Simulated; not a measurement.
ScAl: a faulty run and its cure

Someone meant to compute ScAl with PBE, plane waves and PAW and wrote this input.

```yaml
crystal:
  lattice:
    - [1.7835111569, 0.0, 0.0]
    - [0.0, 1.7835111569, 0.0]
    - [0.0, 0.0, 1.7835111569]
  atoms:
    - { symbol: Sc, position: [0.5, 0.5, 0.5] }
    - { symbol: Al, position: [0.0, 0.0, 0.0] }
basis:
  ecutwfc: 420
kpoints:
  mp_grid: { grid: [12, 12, 12] }
hamiltonian:
  xc: pbe
scf:
  occupations: { method: gaussian, width: 0.1 }
  max_iter: 89
output:
  forces: true
  stress: true
  eigenvalues: true
```

Command:

```bash
dft run input.yaml --threads 1 --pin off --max-ram 2560MiB --backend cpu --events-out ev --progress --plain --runs-dir out
```

Output, shortened (HF is the Harris–Foulkes energy, dr2 the density residual in eV):

```text
Pseudopotential: Sc, paw, valence charge 11, recommended cutoff 420 eV (normal)
Pseudopotential: Al, paw, valence charge 3, recommended cutoff 420 eV (normal)
Crystal: 2 atoms, lattice volume = 5.673 Å³
Basis set: ecut = 420 eV, 93 PW (Γ), exchange–correlation on 24×24×24 points (8 copies of the dense FFT grid, shifted against one another)
Bands: 11, of which v1, the nominal top of the filled ones, is band 7 counted from 1 (6 counted from 0)
Symmetry: 48 space group operations
Space group: Pm-3m (ITA 221), of the structure as read, at distance tolerance 1.8e-5 Å
k-points: 84 of 1728
Initial density: superposition of atomic densities, corrected by the library's trained network
SCF iter   1: HF=-2581.296613 eV  Δρ=4.68e-1  dr2=1.76e0
SCF iter   2: HF=-2589.980497 eV  Δρ=7.14e-2  dr2=1.23e-1
SCF iter   3: HF=-2589.958698 eV  Δρ=1.36e-2  dr2=3.05e-3
SCF iter   4: HF=-2589.956380 eV  Δρ=7.92e-3  dr2=1.96e-3
SCF iter   5: HF=-2589.955493 eV  Δρ=3.97e-4  dr2=2.12e-6
SCF iter   6: HF=-2589.955329 eV  Δρ=4.51e-5  dr2=3.78e-8
SCF iter   7: F=-2589.955329 eV  HF=-2589.955329 eV  Δρ=1.16e-5  dr2=3.84e-9
SCF 1 converged in 7 iterations: F = -2589.955329 eV  dr2 = 3.84e-9
SCF converged after 7 iterations
Free energy (F): -2589.955329 eV
E sigma→0 (E₀):  -2589.954761 eV
Entropy (-TS):   -0.001134 eV (-0.567 meV/atom)
Fermi energy:    61.530921 eV
--- Forces (eV/Å), atoms counted from 1 ---
  atom   1  Sc     0.00000000    -0.00000000     0.00000000
  atom   2  Al     0.00000000     0.00000000     0.00000000
--- Stress (GPa, compression-positive) ---
     3817.668854       0.000000      -0.000000
        0.000000    3817.668854       0.000000
       -0.000000       0.000000    3817.668854
  P = ⅓ Tr σ = 3817.6689 GPa (38176.689 kbar)
```

**Question.** The run converged, but its numbers aren't those of the intended crystal and state. Why?

**Answer.** The fault is lattice vectors converted from bohr twice. Every length is 0.529 of its true value, so the cell is crushed to 15 % of its volume. The cure is the vectors in angstrom.

Mended input, as a difference (which also takes the iteration limit of the reference run):

```diff
 crystal:
   lattice:
-    - [1.7835111569, 0.0, 0.0]
-    - [0.0, 1.7835111569, 0.0]
-    - [0.0, 0.0, 1.7835111569]
+    - [3.37034897, 0.0, 0.0]
+    - [0.0, 3.37034897, 0.0]
+    - [0.0, 0.0, 3.37034897]
 scf:
-  max_iter: 89
```

The mended run converges, with a pressure of 0.59 GPa, no gap. The faulty run's energy lay 42.13 eV per atom higher.

The mended run took 2.8 s on 1 thread of Arm Neoverse V1, with other jobs on the host, peak memory 0.32 GiB.